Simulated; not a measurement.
Runs of the program on ZrSeS. Symmetry: P3m1, No. 156, trigonal system. The conventional cell has a = 3.750 Å, b = 3.750 Å, c = 6.235 Å, α = 90.00°, β = 90.00°, γ = 120.00°. Zr (site symmetry 3m) is surrounded by 3 S at 2.57 Å and 3 Se at 2.70 Å. Around Se (site symmetry 3m) lie 3 Zr at 2.70 Å. Around S (site symmetry 3m) lie 3 Zr at 2.57 Å. The cell comes from a database or a generator and needn't be the stable form of this composition.

```csv
task,level,U,cutoff (eV),gap on the mesh (eV),pressure (GPa),V0 of scaled cells (Å³/atom),B0 (GPa),largest force (eV/Å)
density of states,PBEsol+U,Zr d U = 6 eV,213,1.80,3.0,-,-,0.31
density of states,PBEsol+U,Zr d U = 4 eV,213,1.31,1.0,-,-,0.12
density of states,PBEsol+U,Zr d U = 2 eV,213,0.93,-0.8,-,-,0.04
density of states,PBEsol+U,Zr d U = 8 eV,213,2.40,(b),-,-,0.51
density of states,PBEsol,-,213,0.65,-2.4,-,-,(a)
equation of state,LDA,-,-,-,-,23.99,91,-
equation of state,r2SCAN,-,-,-,-,25.30,86,-
```

Alike in all rows: potentials or basis all-electron LAPW, scalar-relativistic; no spin polarisation; cell as given; k mesh 8 × 8 × 5; smearing fermi-dirac 0.05 eV; basis error allowed 0.002 eV/atom.

Fill in the values left out.

(a) 0.18; (b) 5.2.

Caveats: an odd mesh through Γ misses points on the zone boundary, where band edges often lie (some runs); this functional lacks dispersion, which binds the layers, so the pressure and a relaxed spacing across them are unreliable (some runs); U is the effective U less J, on atomic orbitals that reach past the spheres (some runs); the cell was scaled at fixed shape and fractional positions, which overstates the stiffness of a crystal with free parameters, most of all of layers and chains (some runs).

A k mesh can miss the band edges, and the runs leave out spin-orbit coupling on Se, Zr.

Not every run made on this cell is shown here.

Run times: 7 timed runs behind this (inputs of 3 atoms) took 18 s to 5.8 min of wall time each (median 28 s), on 2 threads of Intel Xeon Platinum 8259CL (Skylake/Cascade Lake) or Intel Xeon at 2.5 GHz (Skylake/Cascade Lake). Among them: LDA equation of state, 4 min; r2SCAN equation of state, 5.8 min. Each time covers all that its run computed. The hosts were shared, and the program was a development build.
